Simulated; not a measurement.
# In2Se3 (P-1): a series of runs

Aim: see how the results for In2Se3 move with the level of theory and the settings. Levels: revPBE+D3(BJ), revPBE+D4. Tasks: relaxation of cell and atoms.

Program: an electronic-structure code. These are calculated values, not measurements. Logs are shortened: lines on timing, memory, paths and dates and some standing lists are left out, and cuts for length are marked.

## (1) The crystal as given

The typed cell holds 5 atoms: a = 3.975 Å, b = 3.976 Å, c = 9.864 Å, α = 89.81°, β = 89.90°, γ = 60.03°.

The cell comes from a database or a generator and needn't be the stable form of this composition.

## (2) Relaxation of cell and atoms, revPBE+D3(BJ)

input.yaml reads:

```yaml
crystal:
  lattice:
    - [3.9754087609, 0.0, 0.0]
    - [1.986098734, 3.4440312671, 0.0]
    - [0.0164400351, 0.028333768, 9.864078364]
  atoms:
    - { symbol: In, position: [0.66684806, 0.66583123, 0.1896293] }
    - { symbol: In, position: [0.33315194, 0.33416877, 0.8103707] }
    - { symbol: Se, position: [0.6665612, 0.66881569, 0.67634528] }
    - { symbol: Se, position: [0.3334388, 0.33118431, 0.32365472] }
    - { symbol: Se, position: [0.0, 0.0, 0.0] }
hamiltonian:
  xc: revpbe
  pseudopotentials: { kind: paw }
  dispersion: d3bj
kpoints:
  mp_grid: { grid: [8, 8, 3] }
scf:
  occupations: { method: fermi_dirac, width: 0.05 }
output:
  forces: true
  stress: true
  eigenvalues: true
relax:
  f_tol: 0.01
  max_steps: 40
  cell: { stress_tol: 0.05 }
```

Potentials or basis: built-in PAW.

Started as:

```console
$ dft run input.yaml --threads 2 --pin off --max-ram 5632MiB --backend cpu --events-out ev --progress --plain --runs-dir out
```

Log:

```text
Warning: RAYON_NUM_THREADS=2 ignored (pool sized by the plan → 2); use --threads N
Engine: dft, x86_64-unknown-linux-gnu
Pseudopotentials: kind: paw
Pseudopotential: In, paw, valence charge 13, recommended cutoff 420 eV (normal), In.paw
Pseudopotential: Se, paw, valence charge 16, recommended cutoff 420 eV (normal), Se.paw
Functional definition: revPBE
  parameter kappa = 1.245
  parameter beta = 0.06672455060314922
  exchange = pbe_x(kappa = kappa, mu = beta*pi^2/3)
  correlation = pbe_c(beta = beta)
Crystal: 5 atoms, lattice volume = 135.053 Å³
Basis set: ecut = 420 eV, 2667 PW (Γ), exchange–correlation on 54×54×144 points (8 copies of the dense FFT grid, shifted against one another)
Bands: 45, of which v1, the nominal top of the filled ones, is band 37 counted from 1 (36 counted from 0)
Symmetry: 2 space group operations
Space group: P-1 (ITA 2), of the structure as read, at distance tolerance 5.1e-5 Å
k-points: 98 of 192
Non-local potential: In, projectors of the file, l = 0: 2, l = 1: 2, l = 2: 2, l = 3: 2
Non-local potential: Se, projectors of the file, l = 0: 2, l = 1: 2, l = 2: 3, l = 3: 1
PAW form: soft (Blöchl's): semilocal exchange-correlation on the pseudo side does not see the compensation charge
PAW frozen core: In, regenerated for the run's functional, and the local potential with it (the file was generated under x = pbe(κ = 0.804, μ = 0.2195149727645171), c = pbe(β = 0.06672455060314922))
PAW frozen core: Se, regenerated for the run's functional, and the local potential with it (the file was generated under x = pbe(κ = 0.804, μ = 0.2195149727645171), c = pbe(β = 0.06672455060314922))
PAW one-centre angular grid: In, 590 points (default); XC on 64 Gauss nodes
PAW one-centre angular grid: Se, 590 points (default); XC on 64 Gauss nodes
Initial density: superposition of atomic densities (neutral atoms: chi_scale 0, normalization atom), corrected by the library's trained network
Initial wavefunctions: pseudopotential atomic-orbital guess
Functional: x = revpbe(κ = 1.245, μ = 0.2195149727645171), c = pbe(β = 0.06672455060314922)
SCF iter   1: F=—  HF=-27633.298563 eV  |F-HF|=—  |Δ(HF+E_count)|=         —  Δρ=2.60e-3  dr2=1.16e-2  ethr=1.77e-3  ⟨swp⟩=6.3  Hψ=16783  notcnv=0  defer=21
preconditioner: auto → Resta (q_TF=auto, 2.468 Å⁻¹)  ε∞=3.3  [insulator: Δε(μ)=0.312 eV  Ē_g=14.008 eV  σ=0.050 eV  W_gap=0.88  n_scr=36 (ndim 8)  ℏωp=21.2 eV  f_vac=0.115  D(μ)=0.12/eV (n_scr^D=0)  ε∞_Penn≈3.3]
SCF iter   2: F=—  HF=-27633.294172 eV  |F-HF|=—  |Δ(HF+E_count)|=   4.39e-3  Δρ=1.08e-3  dr2=1.85e-3  ethr=1.56e-5  ⟨swp⟩=2.5  Hψ=8831  notcnv=0  defer=152
SCF iter   3: F=—  HF=-27633.294196 eV  |F-HF|=—  |Δ(HF+E_count)|=   2.33e-5  Δρ=5.49e-4  dr2=5.06e-4  ethr=2.49e-6  ⟨swp⟩=2.3  Hψ=6023  notcnv=0  defer=152
SCF iter   4: F=—  HF=-27633.294326 eV  |F-HF|=—  |Δ(HF+E_count)|=   1.30e-4  Δρ=1.33e-4  dr2=5.33e-5  ethr=6.84e-7  ⟨swp⟩=2.0  Hψ=5388  notcnv=0  defer=152
SCF iter   5: F=—  HF=-27633.294346 eV  |F-HF|=—  |Δ(HF+E_count)|=   2.03e-5  Δρ=5.55e-5  dr2=6.10e-6  ethr=7.20e-8  ⟨swp⟩=2.0  Hψ=7281  notcnv=0  defer=152
SCF iter   6: F=—  HF=-27633.294360 eV  |F-HF|=—  |Δ(HF+E_count)|=   1.37e-5  Δρ=1.90e-5  dr2=1.51e-6  ethr=8.24e-9  ⟨swp⟩=2.0  Hψ=7811  notcnv=0  defer=152
SCF iter   7: F=—  HF=-27633.294362 eV  |F-HF|=—  |Δ(HF+E_count)|=   2.10e-6  Δρ=8.63e-6  dr2=1.48e-7  ethr=2.04e-9  ⟨swp⟩=2.0  Hψ=7811  notcnv=0  defer=152
SCF iter   8: F=-27633.294363 eV  HF=-27633.294363 eV  |F-HF|=8.62e-8  |Δ(HF+E_count)|=   6.70e-7  Δρ=2.59e-6  dr2=1.38e-8  ethr=1.35e-10  ⟨swp⟩=9.9  Hψ=21605  notcnv=0
SCF 1 converged in 8 iterations: F = -27633.294363 eV  dr2 = 1.38e-8
[... 59 lines left out ...]
SCF iter   6: F=-27633.388351 eV  HF=-27633.388351 eV  |F-HF|=3.95e-9  |Δ(HF+E_count)|=   7.51e-9  Δρ=1.25e-6  dr2=2.15e-9  ethr=1.23e-11  ⟨swp⟩=6.1  Hψ=19471  notcnv=0
SCF 6 converged in 6 iterations: F = -27633.388351 eV  dr2 = 2.15e-9
relax step   6: F+E_penalty+E_count = -27633.38835088 eV  Δ(F+E_penalty+E_count) = -8.599e-5 eV  max|allowed force component| = 5.632e-4 eV/Å  Δτ_max = 0.0055 Å  P = +0.001 GPa  Ω = 124.685 Å³  energy of the carried Pulay correction = +2.241e-3 eV  (6 SCF iters, dr2 threshold 9.12e-9 eV, accepted)
Basis set: ecut = 420 eV, 2455 PW (Γ), exchange–correlation on 54×54×128 points (8 copies of the dense FFT grid, shifted against one another)
Initial wavefunctions: pseudopotential atomic-orbital guess (no wavefunctions were taken with the density)
iter 1 solved again at ethr=2.56e-7 eV; its pass at ethr=3.10e-3 eV (dr2=1.89e-4 eV) is discarded
SCF iter   1: F=—  HF=-27633.386424 eV  |F-HF|=—  |Δ(HF+E_count)|=         —  Δρ=1.18e-4  dr2=2.88e-6  ethr=2.56e-7  ⟨swp⟩=2.5  Hψ=26242  notcnv=0
SCF iter   2: F=—  HF=-27633.386420 eV  |F-HF|=—  |Δ(HF+E_count)|=   3.94e-6  Δρ=3.88e-5  dr2=1.22e-6  ethr=3.90e-9  ⟨swp⟩=2.0  Hψ=8039  notcnv=0
SCF iter   3: F=—  HF=-27633.386419 eV  |F-HF|=—  |Δ(HF+E_count)|=   7.09e-7  Δρ=1.03e-5  dr2=1.04e-7  ethr=1.64e-9  ⟨swp⟩=2.0  Hψ=8039  notcnv=0
SCF iter   4: F=—  HF=-27633.386419 eV  |F-HF|=—  |Δ(HF+E_count)|=   5.02e-8  Δρ=1.58e-6  dr2=2.04e-9  ethr=1.40e-10  ⟨swp⟩=2.0  Hψ=8034  notcnv=0
SCF iter   5: F=—  HF=-27633.386419 eV  |F-HF|=—  |Δ(HF+E_count)|=  4.04e-10  Δρ=3.60e-7  dr2=2.16e-10  ethr=2.75e-12  ⟨swp⟩=2.0  Hψ=8045  notcnv=0
SCF iter   6: F=-27633.386419 eV  HF=-27633.386419 eV  |F-HF|=0.00e0  |Δ(HF+E_count)|=  1.46e-11  Δρ=7.33e-8  dr2=9.81e-12  ethr=1.00e-12  ⟨swp⟩=4.6  Hψ=15406  notcnv=0
SCF 7 converged in 6 iterations: F = -27633.386419 eV  dr2 = 9.81e-12
relax step   7: F+E_penalty+E_count = -27633.38641936 eV  Δ(F+E_penalty+E_count) = +1.932e-3 eV  max|allowed force component| = 6.389e-4 eV/Å  Δτ_max = 0.0000 Å  P = -0.004 GPa  Ω = 124.685 Å³  stress off target by 1.02e-2 GPa  SCF on the basis re-selected at this cell (its energy is not comparable with the rows above)  (6 SCF iters)
basis re-selected at this cell: Δ(F+E_penalty+E_count) = +1.932e-3 eV, ΔP = -0.005 GPa vs the last step (what re-selecting the basis moved, of the pressure what is left beyond the Pulay correction that the steps carried, after the strain that the cell walked since its last selection, with what the two solves' SCF thresholds leave and, on support functions, any second-order correction that the steps lacked; it is no measure of the basis error at this ecutwfc). The dense FFT grid was sized anew with the basis: this SCF ran on 27×27×64 points, the steps before it on 27×27×72, so part of this shift can come from that change (see relax.cell in the input reference). This SCF's stress stands 1.02e-2 GPa from its target on what of the cell is left free (relax.cell.stress_tol is 5.00e-2 GPa) and its largest allowed force component is 6.39e-4 eV/Å (relax.f_tol is 1.00e-2 eV/Å): within both
SCF converged after 6 iterations
Free energy (F): -27633.386419 eV
Harris-Foulkes:  -27633.386419 eV  (|F-HF|=0.00e0)
Internal energy: -27633.382121 eV  (E = F + TS)
E sigma→0 (E₀):  -27633.384270 eV
Entropy (-TS):   -0.004298 eV (-0.860 meV/atom)
Fermi energy:    8.589451 eV
--- Per-component energies (eV) ---
  E_band       = -1177.222890
  E_kinetic    = 843.263074
  E_local      = -9618.624103  (includes V_loc(G=0)·N_el)
  E_nonlocal   = -1054.709916
  E_hartree    = 4547.725148
  E_xc         = -743.616718
  E_vxc        = -491.790396  (∫ρ·V_xc dr)
  E_paw        = -14070.712466  (= ΣΔE_a)
  E_vpaw       = 49.189896  (= ΣTr[D̂ρ^β])
  E_aug_tail   = -0.001732  (compensation charges beyond the density's cutoff)
  E_ewald      = -7532.841811
  E_disp       = -3.367952  (pairwise vdW)
  E_core_change = -0.495645  (= ΣΔE_core)
  E_smearing   = -0.004298  (= −TS)
  E_closure    = 0.000000  (closes the sum)
  Σ components = -27633.386419   (vs F -27633.386419, Δ=0.00e0)
--- Forces (eV/Å), atoms counted from 1 ---
  atom   1  In    -0.00006771    -0.00008166    -0.00063891
  atom   2  In     0.00006771     0.00008166     0.00063891
  atom   3  Se    -0.00013078    -0.00021593     0.00017851
  atom   4  Se     0.00013078     0.00021593    -0.00017851
  atom   5  Se     0.00000000     0.00000000     0.00000000
  max |Σ_I F_I| component: 0.00e0 eV/Å
--- Stress (GPa, compression-positive) ---
       -0.001236       0.000247      -0.001046
        0.000247      -0.001665      -0.001639
       -0.001046      -0.001639      -0.009814
  P = ⅓ Tr σ = -0.0042 GPa (-0.042 kbar)
--- Band table (eV; the first three rows and the last of 98) ---
  k-point 0: bands = ["-38.4829", "-38.4829", "-38.4753", "-38.4753", "-38.4712", "-38.2069", "-38.2069", "-38.2069", "-38.2069", "-38.1900", "-38.1900", "-38.1895", "-38.1895", "-38.1829", "-38.1829", "-5.7147", "-5.7147", "-5.7014", "-5.7014", "-5.6917", "-5.6913", "-5.6131", "-5.6131", "-5.6015", "-5.6015", "-4.9122", "-4.0093", "-3.8753", "3.1777", "4.5521", "7.7051", "7.7051", "7.8734", "7.8747", "8.2462", "8.2467", "8.3356", "9.3083", "11.6630", "11.6747", "13.4933", "13.4940", "13.9878", "14.5760", "14.5763"]
  k-point 1: bands = ["-38.4829", "-38.4829", "-38.4753", "-38.4753", "-38.4712", "-38.2069", "-38.2069", "-38.2069", "-38.2069", "-38.1900", "-38.1900", "-38.1895", "-38.1895", "-38.1829", "-38.1829", "-5.7150", "-5.7150", "-5.7010", "-5.7010", "-5.6920", "-5.6912", "-5.6131", "-5.6131", "-5.6015", "-5.6015", "-4.8273", "-4.3439", "-3.6031", "2.8493", "5.2668", "7.2813", "7.6620", "7.6623", "7.9645", "7.9655", "8.1970", "8.1975", "10.3262", "11.3556", "11.6154", "13.3823", "13.3826", "14.2392", "14.8119", "14.8127"]
  k-point 2: bands = ["-38.4829", "-38.4829", "-38.4753", "-38.4753", "-38.4712", "-38.2069", "-38.2069", "-38.2069", "-38.2068", "-38.1900", "-38.1900", "-38.1896", "-38.1895", "-38.1829", "-38.1829", "-5.7980", "-5.7658", "-5.7076", "-5.6950", "-5.6669", "-5.6657", "-5.6177", "-5.6092", "-5.6087", "-5.5974", "-4.7893", "-3.8664", "-3.7126", "3.2398", "4.4926", "6.7634", "6.9922", "7.2844", "7.4702", "7.9082", "8.1512", "8.4860", "10.3238", "11.4561", "12.4538", "13.1283", "13.7637", "13.9285", "14.9220", "15.0707"]
  k-point 97: bands = ["-38.4829", "-38.4826", "-38.4754", "-38.4753", "-38.4710", "-38.2069", "-38.2068", "-38.2066", "-38.2065", "-38.1901", "-38.1900", "-38.1897", "-38.1895", "-38.1828", "-38.1828", "-6.1116", "-5.9913", "-5.6989", "-5.6751", "-5.6690", "-5.6460", "-5.6024", "-5.5814", "-5.5536", "-5.5496", "-3.7357", "-3.0534", "-2.8158", "2.4030", "3.4326", "4.1671", "5.9285", "6.0814", "6.1882", "6.8653", "8.0452", "8.1241", "8.8981", "10.9114", "12.0916", "13.7493", "13.9670", "14.3021", "14.7359", "16.4660"]
--- Relaxed structure (6 steps of the walk, 6 accepted, 1 SCFs on fresh bases) ---
  F+E_penalty+E_count = -27633.38641936 eV   max|allowed force component| = 6.389e-4 eV/Å   (the final SCF, on the basis selected at the relaxed cell)
  cell:  # Å, volume = 124.6850 Å³
    - [3.9507249773954105, 0.0008561367772383974, -0.0031384181322270696]
    - [1.974508512186271, 3.4220093333894175, -0.0062701625912668785]
    - [0.008556783598943008, 0.014684946692141203, 9.223786185253706]
  atoms:
    - { symbol: In, position: [0.6666676093757556, 0.6665688582661955, 0.2002237694761028] }
    - { symbol: In, position: [0.3333323906242442, 0.3334311417338041, 0.7997762305238972] }
    - { symbol: Se, position: [0.6666698938998928, 0.6668642170526122, 0.6528213281052683] }
    - { symbol: Se, position: [0.33333010610010727, 0.3331357829473876, 0.3471786718947316] }
    - { symbol: Se, position: [0.0, 0.0, 0.0] }
```

Wall time 2.3 min (2 threads of Intel Xeon at 2.70GHz, shared host); peak memory 0.75 GiB.

Results:

```yaml
Free_energy: -27633.3864 eV
Relaxed_volume: 24.94 Å³/atom
Relaxed_cell: a = 3.951 Å, b = 3.951 Å, c = 9.224 Å, α = 89.99°, β = 89.99°, γ = 60.00°
Space_group_after_relaxing_to_0.05_Å: P-3m1 (No. 164)
Energy_gained_by_relaxing: 18.4 meV/atom
Ionic_steps: 7
Pressure_after_relaxing: 0.0 GPa
Band_gap_on_the_k_mesh: none (metal or under the smearing width)
```

The path:
| step | energy change (eV) | largest force (eV/Å) | volume (Å³) |
| --- | --- | --- | --- |
| 1 | 0.0000 | 0.2784 | 135.05 |
| 2 | -0.0539 | 0.2666 | 127.05 |
| 3 | -0.0877 | 0.0705 | 124.69 |
| 4 | -0.0937 | 0.0241 | 124.70 |
| 5 | -0.0939 | 0.0121 | 124.64 |
| 6 | -0.0940 | 0.0006 | 124.68 |
| 7 | -0.0921 | 0.0006 | 124.68 |

Final structure:
```
CELL_PARAMETERS angstrom
3.95072 0.00086 -0.00314
1.97451 3.42201 -0.00627
0.00856 0.01468 9.22379
ATOMIC_POSITIONS crystal
In 0.66667 0.66657 0.20022
In 0.33333 0.33343 0.79978
Se 0.66667 0.66686 0.65282
Se 0.33333 0.33314 0.34718
Se 0.00000 0.00000 0.00000
```

Caveat: the plane-wave basis is chosen anew once the cell has moved, so the energies of steps on either side of that aren't comparable; pairwise dispersion overbinds metals, which lowers pressure and volume; the PAW data sets come from PBE, with cores solved anew for the run's functional, which leaves a small shift of forces and pressure.

## (3) Relaxation of cell and atoms, revPBE+D4

input.yaml, as its differences from that of step 2:

```diff
@@ -14,3 +14,3 @@
   pseudopotentials: { kind: paw }
-  dispersion: d3bj
+  dispersion: d4
 kpoints:
```

Potentials or basis: built-in PAW.

Started as:

```console
$ dft run input.yaml --threads 2 --pin off --max-ram 5632MiB --backend cpu --events-out ev --progress --plain --runs-dir out
```

Wall time 2.6 min (2 threads of Intel Xeon at 2.70GHz, shared host); peak memory 0.75 GiB.

The run converged. Its results:

```
Free energy                            : -27633.1544 eV
Relaxed volume                         : 25.11 Å³/atom
Relaxed cell                           : a = 3.957 Å, b = 3.957 Å, c = 9.259 Å, α = 89.99°, β = 89.99°, γ = 60.00°
Space group after relaxing (to 0.05 Å) : P-3m1 (No. 164)
Energy gained by relaxing              : 15.3 meV/atom
Ionic steps                            : 8
Pressure after relaxing                : 0.0 GPa
Band gap on the k mesh                 : none (metal or under the smearing width)
```

Step by step:
| step | energy change (eV) | largest force (eV/Å) | volume (Å³) |
| --- | --- | --- | --- |
| 1 | 0.0000 | 0.2717 | 135.05 |
| 2 | -0.0407 | 0.2814 | 127.68 |
| 3 | -0.0722 | 0.0677 | 126.01 |
| 4 | -0.0780 | 0.0236 | 125.27 |
| 5 | -0.0782 | 0.0083 | 125.77 |
| 6 | -0.0765 | 0.0084 | 125.77 |
| 7 | -0.0766 | 0.0008 | 125.56 |
| 8 | -0.0766 | 0.0008 | 125.56 |

Final structure:
```xyz
5
Lattice="3.9571 0.0009 -0.0032 1.9777 3.4276 -0.0063 0.0085 0.0146 9.2586" Properties=species:S:1:pos:R:3 pbc="T T T"
In    3.9581    2.2882    1.8436
In    1.9853    1.1548    7.4055
Se    3.9625    2.2958    6.0473
Se    1.9808    1.1472    3.2017
Se    0.0000    0.0000    0.0000
```

Levels at points of the mesh, in eV from the Fermi level:
```tsv
k point	band 34	band 35	band 36	band 37	band 38	band 39	band 40	band 41
(0.00, 0.00, 0.00)	-0.69	-0.34	-0.34	-0.25	0.72	3.06	3.08	4.91
(0.00, -0.50, 0.00)	-1.79	-1.39	-1.16	-0.80	-0.26	2.88	3.92	4.94
(-0.50, 0.00, 0.00)	-1.79	-1.39	-1.16	-0.80	-0.26	2.88	3.92	4.94
(-0.50, -0.50, 0.00)	-1.79	-1.39	-1.16	-0.80	-0.26	2.88	3.92	4.94
```

Caveat: the plane-wave basis is chosen anew once the cell has moved, so the energies of steps on either side of that aren't comparable; pairwise dispersion overbinds metals, which lowers pressure and volume; the PAW data sets come from PBE, with cores solved anew for the run's functional, which leaves a small shift of forces and pressure.
